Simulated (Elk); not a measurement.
## Ge: single point with PBEsol

The system is Ge.

```
Ge
1.0
    -2.49590    2.65086    1.43695
     2.49590   -2.65086    1.43695
     2.49590    2.65086   -1.43695
Ge
2
Cartesian
  -0.0545 1.3267 0.1384
  2.5130 1.3276 1.2763
```

This isn't the form of Ge at room conditions, which is diamond.

The cell isn't the ideal one: atoms moved at random, drawn with an rms of 0.05 Å.

* Program: Elk 11.2.3 (patched build)
* Task: single point
* Functional: PBEsol
* Potentials or basis: APW+lo
* rgkmax: 8
* k mesh: 11 × 11 × 11
* Occupations: fermi-dirac, width 0.05 eV
* Spin: no spin polarisation
* tasks: [0]
* Muffin-tin radii: Ge 2.36 bohr
* gmaxvr: 14
* lmaxapw: 10
* lmaxo: 10
* nrmtscf: 1.5
* nempty: 8
* epspot: 1e-06
* epsengy: 1e-05
* maxscl: 120
* tforce: yes

```json
{
 "Largest force": "0.159 eV/Å",
 "Band gap on the k mesh": "none (metal or under the smearing width)",
 "Density of states at the Fermi level": "0.76 states/eV per cell"
}
```

Forces in eV/Å, atoms in the order of the input:
```
Ge   0.152  0.004  0.046
Ge  -0.152 -0.004 -0.046
```

Levels at points of the mesh, in eV from the Fermi level:
| k point | band 10 | band 11 | band 12 | band 13 | band 14 | band 15 | band 16 | band 17 | band 18 | band 19 |
| --- | --- | --- | --- | --- | --- | --- | --- | --- | --- | --- |
| (0.00, 0.00, 0.00) | -24.42 | -13.14 | -3.85 | -2.35 | -1.94 | 3.35 | 7.03 | 7.12 | 7.91 | 8.19 |

Run time: 4.7 min on 2 threads of Arm Neoverse V2 (shared host), peak memory 0.2 GiB.

Caveat: forces at this basis size can be off by some per cent; some core charge leaks from the spheres.
